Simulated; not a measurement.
# MoPbO4 (Wulfenite) (I4_1/a): reference runs

Reference runs on MoPbO4 (Wulfenite): the cell as given and a disturbed copy.

Everything below comes from runs of the program. Logs are shortened: lines on timing, memory, paths and dates and some standing lists are left out, and cuts for length are marked.

## (1) The crystal as given

The structure is tetragonal, space group I4_1/a (No. 88). Conventional cell: a = 5.431 Å, b = 5.431 Å, c = 12.107 Å, α = 90.00°, β = 90.00°, γ = 90.00°. Pb (site symmetry -4) has 8 O at 2.61 to 2.63 Å as nearest neighbours. Around Mo (site symmetry -4) lie 4 O at 1.77 Å. O (site symmetry 1) is surrounded by 1 Mo at 1.77 Å.

## (2) Single point, PBEsol

Input file input.yaml:

```yaml
crystal:
  lattice:
    - [-2.7156, 2.7156, 6.05325]
    - [2.7156, -2.7156, 6.05325]
    - [2.7156, 2.7156, -6.05325]
  atoms:
    - { symbol: Pb, position: [0.0, 0.0, 0.0] }
    - { symbol: Pb, position: [0.75, 0.25, 0.5] }
    - { symbol: Mo, position: [0.5, 0.5, 0.0] }
    - { symbol: Mo, position: [0.25, 0.75, 0.5] }
    - { symbol: O, position: [0.5663, 0.9677, 0.8718] }
    - { symbol: O, position: [0.4445, 0.8163, 0.0986] }
    - { symbol: O, position: [0.0959, 0.6945, 0.1282] }
    - { symbol: O, position: [0.7177, 0.3459, 0.9014] }
    - { symbol: O, position: [0.1837, 0.2823, 0.6282] }
    - { symbol: O, position: [0.3055, 0.4337, 0.4014] }
    - { symbol: O, position: [0.6541, 0.5555, 0.3718] }
    - { symbol: O, position: [0.0323, 0.9041, 0.5986] }
hamiltonian:
  xc: pbesol
  pseudopotentials: { kind: paw }
kpoints:
  mp_grid: { grid: [7, 7, 7] }
scf:
  occupations: { method: fermi_dirac, width: 0.05 }
output:
  forces: true
  stress: true
  eigenvalues: true
```

Potentials or basis: built-in PAW.

Command:

```bash
> dft run input.yaml --threads 4 --pin off --max-ram 11264MiB --backend cpu --events-out ev --progress --plain --runs-dir out
```

What it wrote:

```text
Warning: RAYON_NUM_THREADS=4 ignored (pool sized by the plan → 4); use --threads N
Engine: dft, aarch64-unknown-linux-gnu
Pseudopotentials: kind: paw
Pseudopotential: Pb, paw, valence charge 14, recommended cutoff 420 eV (normal), Pb.paw
Pseudopotential: Mo, paw, valence charge 14, recommended cutoff 420 eV (normal), Mo.paw
Pseudopotential: O, paw, valence charge 6, recommended cutoff 420 eV (normal), O.paw
Functional definition: PBEsol
  exchange = pbesol_x
  correlation = pbesol_c
Crystal: 12 atoms, lattice volume = 178.558 Å³
Basis set: ecut = 420 eV, 3469 PW (Γ), exchange–correlation on 96×96×96 points (8 copies of the dense FFT grid, shifted against one another)
Bands: 64, of which v1, the nominal top of the filled ones, is band 52 counted from 1 (51 counted from 0)
Symmetry: 8 space group operations
Space group: I41/a (ITA 88), of the structure as read, at distance tolerance 5.6e-5 Å
k-points: 52 of 343
Non-local potential: Pb, projectors of the file, l = 0: 2, l = 1: 2, l = 2: 2, l = 3: 2
Non-local potential: Mo, projectors of the file, l = 0: 3, l = 1: 2, l = 2: 2, l = 3: 1
Non-local potential: O, projectors of the file, l = 0: 2, l = 1: 2, l = 2: 1
PAW form: soft (Blöchl's): semilocal exchange-correlation on the pseudo side does not see the compensation charge
PAW frozen core: Pb, regenerated for the run's functional, and the local potential with it (the file was generated under x = pbe(κ = 0.804, μ = 0.2195149727645171), c = pbe(β = 0.06672455060314922))
PAW frozen core: Mo, regenerated for the run's functional, and the local potential with it (the file was generated under x = pbe(κ = 0.804, μ = 0.2195149727645171), c = pbe(β = 0.06672455060314922))
PAW frozen core: O, regenerated for the run's functional, and the local potential with it (the file was generated under x = pbe(κ = 0.804, μ = 0.2195149727645171), c = pbe(β = 0.06672455060314922))
PAW one-centre angular grid: Pb, 590 points (default); XC on 64 Gauss nodes
PAW one-centre angular grid: Mo, 590 points (default); XC on 64 Gauss nodes
PAW one-centre angular grid: O, 110 points (default); XC on 64 Gauss nodes
Initial density: superposition of atomic densities (neutral atoms: chi_scale 0, normalization atom), corrected by the library's trained network
Initial wavefunctions: pseudopotential atomic-orbital guess
Functional: x = pbesol(κ = 0.804, μ = 0.12345679012345678), c = pbesol(β = 0.046)
SCF iter   1: F=—  HF=-37793.283926 eV  |F-HF|=—  |Δ(HF+E_count)|=         —  Δρ=1.48e-2  dr2=3.34e-1  ethr=1.77e-3  ⟨swp⟩=6.0  Hψ=13780  notcnv=0
preconditioner: auto → Resta (q_TF=auto, 2.493 Å⁻¹)  ε∞=5.1  [insulator: Δε(μ)=2.615 eV  Ē_g=12.898 eV  σ=0.050 eV  W_gap=1.00  n_scr=36 (ndim 8)  ℏωp=26.1 eV  f_vac=0.049  D(μ)=0.00/eV (n_scr^D=0)  ε∞_Penn≈5.1]
SCF iter   2: F=—  HF=-37793.224029 eV  |F-HF|=—  |Δ(HF+E_count)|=   5.99e-2  Δρ=6.16e-3  dr2=8.56e-2  ethr=3.21e-4  ⟨swp⟩=2.0  Hψ=6262  notcnv=0  defer=364
SCF iter   3: F=—  HF=-37793.209969 eV  |F-HF|=—  |Δ(HF+E_count)|=   1.41e-2  Δρ=1.47e-3  dr2=4.19e-3  ethr=8.23e-5  ⟨swp⟩=2.0  Hψ=4526  notcnv=0  defer=260
automatic band count: iteration 3 solves 62 bands in place of 64: the levels show a gap, and the empty bands left out lie too high to hold charge; the band table lists the bands solved (type scf.n_extra_bands for more)
SCF iter   4: F=—  HF=-37793.209519 eV  |F-HF|=—  |Δ(HF+E_count)|=   4.50e-4  Δρ=4.85e-4  dr2=3.28e-4  ethr=4.03e-6  ⟨swp⟩=2.0  Hψ=4219  notcnv=0  defer=260
SCF iter   5: F=—  HF=-37793.209638 eV  |F-HF|=—  |Δ(HF+E_count)|=   1.19e-4  Δρ=7.46e-5  dr2=6.43e-6  ethr=3.15e-7  ⟨swp⟩=2.0  Hψ=4301  notcnv=0  defer=260
SCF iter   6: F=—  HF=-37793.209487 eV  |F-HF|=—  |Δ(HF+E_count)|=   1.51e-4  Δρ=1.85e-5  dr2=6.70e-7  ethr=6.18e-9  ⟨swp⟩=2.0  Hψ=4506  notcnv=0  defer=260
SCF iter   7: F=-37793.209488 eV  HF=-37793.209488 eV  |F-HF|=4.15e-8  |Δ(HF+E_count)|=   1.11e-6  Δρ=4.23e-6  dr2=3.96e-8  ethr=9.62e-11  ⟨swp⟩=10.5  Hψ=14224  notcnv=0
SCF 1 converged in 7 iterations: F = -37793.209488 eV  dr2 = 3.96e-8
SCF converged after 7 iterations
Free energy (F): -37793.209488 eV
Harris-Foulkes:  -37793.209488 eV  (|F-HF|=4.15e-8)
Internal energy: -37793.209488 eV  (E = F + TS)
E sigma→0 (E₀):  -37793.209488 eV
Fermi energy:    8.672559 eV
--- Per-component energies (eV) ---
  E_band       = -637.691025
  E_kinetic    = 2838.235062
  E_local      = -7772.553048  (includes V_loc(G=0)·N_el)
  E_nonlocal   = 1376.663140
  E_hartree    = 2805.474836
  E_xc         = -1380.581894
  E_vxc        = -1462.473509  (∫ρ·V_xc dr)
  E_paw        = -28006.161098  (= ΣΔE_a)
  E_vpaw       = -1228.543227  (= ΣTr[D̂ρ^β])
  E_aug_tail   = 0.019661  (compensation charges beyond the density's cutoff)
  E_ewald      = -7655.131283
  E_core_change = 0.825135  (= ΣΔE_core)
  E_smearing   = -0.000000  (= −TS)
  E_closure    = -0.000000  (closes the sum)
  Σ components = -37793.209488   (vs F -37793.209488, Δ=0.00e0)
--- Forces (eV/Å), atoms counted from 1 ---
  atom   1  Pb     0.00000000     0.00000000     0.00000000
  atom   2  Pb     0.00000000    -0.00000000     0.00000000
  atom   3  Mo    -0.00000000    -0.00000000     0.00000000
  atom   4  Mo    -0.00000000     0.00000000     0.00000000
  atom   5  O      0.09689546     0.13139824     0.09400459
  atom   6  O      0.13139824    -0.09689546     0.09400459
  atom   7  O     -0.09689546    -0.13139824     0.09400459
  atom   8  O     -0.13139824     0.09689546     0.09400459
  atom   9  O     -0.09689546    -0.13139824    -0.09400459
  atom  10  O     -0.13139824     0.09689546    -0.09400459
  atom  11  O      0.09689546     0.13139824    -0.09400459
  atom  12  O      0.13139824    -0.09689546    -0.09400459
  max |Σ_I F_I| component: 6.94e-17 eV/Å
--- Stress (GPa, compression-positive) ---
        0.148500      -0.000000      -0.000000
        0.000000       0.148500       0.000000
        0.000000       0.000000      -0.274239
  P = ⅓ Tr σ = 0.0076 GPa (0.076 kbar)
--- Band table (eV; the first three rows and the last of 52) ---
  k-point 0: bands = ["-53.8919", "-53.8909", "-28.2634", "-28.2634", "-28.2596", "-28.2596", "-28.2251", "-28.2065", "-10.1425", "-9.4244", "-9.3800", "-9.3784", "-9.3121", "-9.3121", "-9.1462", "-9.1462", "-7.7814", "-7.7746", "-7.7428", "-7.7383", "-7.6812", "-7.6812", "-7.6260", "-7.6001", "-7.6001", "-7.5418", "0.2690", "0.5919", "1.9616", "2.5781", "2.5781", "2.6112", "2.9817", "3.2398", "3.2398", "3.5517", "3.6712", "4.1676", "4.4876", "4.5731", "4.5731", "5.1723", "5.5272", "5.5272", "5.5804", "5.5804", "5.8507", "6.0322", "6.3680", "6.5171", "6.5171", "6.5892", "10.2986", "10.7425", "11.0557", "11.2877", "12.3452", "12.5152", "12.5152", "12.5485", "12.5588", "12.5588"]
  k-point 1: bands = ["-53.8918", "-53.8909", "-28.2634", "-28.2632", "-28.2600", "-28.2598", "-28.2239", "-28.2072", "-10.0763", "-9.4335", "-9.4156", "-9.3569", "-9.3471", "-9.2965", "-9.1624", "-9.1506", "-7.7800", "-7.7753", "-7.7480", "-7.7378", "-7.6947", "-7.6879", "-7.6215", "-7.6048", "-7.5931", "-7.5405", "0.3189", "0.4948", "2.0629", "2.3136", "2.7712", "2.7921", "2.8830", "3.2671", "3.3112", "3.4964", "3.8056", "3.8544", "4.2837", "4.6331", "4.9585", "5.1545", "5.3858", "5.5208", "5.6056", "5.6151", "5.9266", "6.0939", "6.3075", "6.4029", "6.5044", "6.6891", "10.3431", "10.7304", "10.8907", "10.9816", "12.0518", "12.0827", "12.4725", "12.4897", "12.8039", "12.9448"]
  k-point 2: bands = ["-53.8917", "-53.8911", "-28.2633", "-28.2628", "-28.2611", "-28.2605", "-28.2209", "-28.2095", "-9.9182", "-9.5555", "-9.4231", "-9.3723", "-9.3182", "-9.2617", "-9.2052", "-9.1754", "-7.7767", "-7.7765", "-7.7553", "-7.7356", "-7.7171", "-7.7019", "-7.6112", "-7.6095", "-7.5824", "-7.5498", "0.3749", "0.4660", "2.1533", "2.3002", "2.5511", "2.6106", "3.1938", "3.3244", "3.4199", "3.5247", "3.7288", "4.0091", "4.2837", "4.5766", "4.7386", "5.1423", "5.3392", "5.3420", "5.6145", "5.8815", "5.9689", "6.0022", "6.0685", "6.4030", "6.4220", "7.1989", "10.3937", "10.5285", "10.7130", "11.0361", "11.6663", "12.0878", "12.1784", "12.3448", "12.8554", "12.9590"]
  k-point 51: bands = ["-53.8914", "-53.8913", "-28.2664", "-28.2663", "-28.2569", "-28.2566", "-28.2162", "-28.2153", "-9.8233", "-9.8171", "-9.3598", "-9.3433", "-9.3274", "-9.3012", "-9.1525", "-9.1422", "-7.7825", "-7.7800", "-7.7480", "-7.7478", "-7.7240", "-7.7167", "-7.5833", "-7.5755", "-7.5563", "-7.5527", "0.2264", "0.3011", "2.4450", "2.6238", "2.7720", "2.8479", "3.2781", "3.3329", "3.3770", "3.4172", "3.9104", "3.9738", "4.2634", "4.5531", "4.6999", "4.8489", "4.9951", "5.0877", "5.4718", "5.7986", "6.0999", "6.1892", "6.1909", "6.3081", "6.4136", "6.5017", "10.8086", "10.8154", "10.9357", "10.9493", "11.8510", "11.9393", "12.6723", "12.8528", "12.9760", "12.9842"]
```

Run time: 9.2 s. Hardware: 4 threads of Arm Neoverse V2, shared host; peak memory 0.86 GiB.

What came out:

```
Free energy            : -37793.2095 eV
Pressure               : 0.0 GPa
Largest force          : 0.188 eV/Å
Band gap on the k mesh : 2.72 eV, indirect (least direct gap 2.85 eV)
```

Forces on the atoms (eV/Å):
```
Pb   0.000  0.000  0.000
Pb   0.000  0.000  0.000
Mo   0.000  0.000  0.000
Mo   0.000  0.000  0.000
O    0.097  0.131  0.094
O    0.131 -0.097  0.094
O   -0.097 -0.131  0.094
O   -0.131  0.097  0.094
O   -0.097 -0.131 -0.094
O   -0.131  0.097 -0.094
O    0.097  0.131 -0.094
O    0.131 -0.097 -0.094
```

Stress tensor (GPa, compression positive):
```
 0.15  0.00  0.00
 0.00  0.15  0.00
 0.00  0.00 -0.27
```

Levels at points of the mesh, in eV from the valence-band top:
| k point | band 50 | band 51 | band 52 | band 53 | band 54 | band 55 |
| --- | --- | --- | --- | --- | --- | --- |
| (0.00, 0.00, 0.00) | -0.79 | -0.79 | -0.72 | 2.99 | 3.43 | 3.75 |

Caveat: odd divisions of the mesh miss points on the zone boundary, where band edges often lie, so the gap on the mesh can be too wide; the pressure holds a Pulay correction of +0.6 GPa for the finite cutoff; spin-orbit coupling is left out, which as a rule narrows the gap of such compounds by several tenths of an eV; the PAW data sets come from PBE, with cores solved anew for the run's functional, which leaves a small shift of forces and pressure.

## (3) Single point, PBEsol (atoms moved at random, drawn with an rms of 0.05 Å)

Input file input.yaml:

```yaml
crystal:
  lattice:
    - [-2.7156, 2.7156, 6.05325]
    - [2.7156, -2.7156, 6.05325]
    - [2.7156, 2.7156, -6.05325]
  atoms:
    - { symbol: Pb, position: [0.007224, 0.005557, 0.009627] }
    - { symbol: Pb, position: [0.745729, 0.234539, 0.480512] }
    - { symbol: Mo, position: [0.516242, 0.507101, 0.011608] }
    - { symbol: Mo, position: [0.261429, 0.750706, 0.506255] }
    - { symbol: O, position: [0.558427, 0.961121, 0.861602] }
    - { symbol: O, position: [0.439679, 0.803266, 0.080897] }
    - { symbol: O, position: [0.089941, 0.700734, 0.124398] }
    - { symbol: O, position: [0.70832, 0.352576, 0.894778] }
    - { symbol: O, position: [0.183817, 0.285211, 0.622949] }
    - { symbol: O, position: [0.306508, 0.432073, 0.397638] }
    - { symbol: O, position: [0.651866, 0.553449, 0.366183] }
    - { symbol: O, position: [0.026018, 0.90299, 0.593288] }
hamiltonian:
  xc: pbesol
  pseudopotentials: { kind: paw }
kpoints:
  mp_grid: { grid: [7, 7, 7] }
scf:
  occupations: { method: fermi_dirac, width: 0.05 }
output:
  forces: true
  stress: true
  eigenvalues: true
```

Potentials or basis: built-in PAW.

Command:

```bash
> dft run input.yaml --threads 4 --pin off --max-ram 11264MiB --backend cpu --events-out ev --progress --plain --runs-dir out
```

Run time: 56 s. Hardware: 4 threads of Arm Neoverse V2, shared host; peak memory 1.5 GiB.

Results (log left out):

```yaml
Free_energy: -37792.5557 eV
Pressure: 3.2 GPa
Largest_force: 5.671 eV/Å
Band_gap_on_the_k_mesh: 2.73 eV, indirect (least direct gap 2.86 eV)
```

Forces in eV/Å, atoms in the order of the input:
```
Pb  -0.099  0.308 -0.066
Pb   0.295  0.530  0.332
Mo  -0.292 -3.004 -3.900
Mo  -0.897 -5.128 -2.249
O    1.521  2.724  2.128
O    2.137 -0.988  1.684
O    0.226  0.937 -0.511
O   -2.681  1.712  2.018
O    0.325  0.950  0.547
O   -0.287  0.236 -0.011
O    0.566  1.072 -0.611
O   -0.813  0.651  0.638
```

Stress tensor (GPa, compression positive):
```
 4.74 -1.19  1.11
-1.19  2.15  0.69
 1.11  0.69  2.66
```

Levels at points of the mesh, in eV from the valence-band top:
```
           k point  band 50  band 51  band 52  band 53  band 54  band 55
(0.00, 0.00, 0.00)    -0.86    -0.80    -0.49     3.02     3.49     3.73
```

Caveat: odd divisions of the mesh miss points on the zone boundary, where band edges often lie, so the gap on the mesh can be too wide; the pressure holds a Pulay correction of +0.6 GPa for the finite cutoff; spin-orbit coupling is left out, which as a rule narrows the gap of such compounds by several tenths of an eV; the PAW data sets come from PBE, with cores solved anew for the run's functional, which leaves a small shift of forces and pressure. A k mesh can miss the band edges.
